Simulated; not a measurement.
Pa: single point with PBEsol

The system is Pa.

```
CELL_PARAMETERS angstrom
-1.96250 1.96250 1.61900
1.96250 -1.96250 1.61900
1.96250 1.96250 -1.61900
ATOMIC_POSITIONS crystal
Pa 0.00000 0.00000 0.00000
```

```json
{
  "Program": "unnamed code",
  "Task": "single point",
  "Functional": "PBEsol",
  "Potentials or basis": "all-electron LAPW, scalar-relativistic",
  "Cutoff": "207 eV (chosen from the basis error)",
  "Basis error allowed": "0.001 eV/atom",
  "k mesh": "11 × 11 × 11",
  "Occupations": "fermi-dirac, width 0.05 eV",
  "Spin": "no spin polarisation"
}
```

```yaml
Pressure: -6.0 GPa
Band_gap_on_the_k_mesh: none (metal or under the smearing width)
```

Stress tensor (GPa, compression positive):
```
-4.99  0.00  0.00
 0.00 -4.99  0.00
 0.00  0.00 -8.08
```

Levels at points of the mesh, in eV from the Fermi level:
| k point | band 14 | band 15 | band 16 | band 17 | band 18 | band 19 |
| --- | --- | --- | --- | --- | --- | --- |
| (0.00, 0.00, 0.00) | -4.66 | -0.35 | -0.35 | -0.15 | 0.58 | 1.86 |

Wall time 12 s on 2 threads of Arm Neoverse V1 (shared host), peak memory 0.35 GiB.

Caveat: an open f shell can end in a state above the lowest; spin-orbit coupling is left out, which moves the levels of the heavy elements.
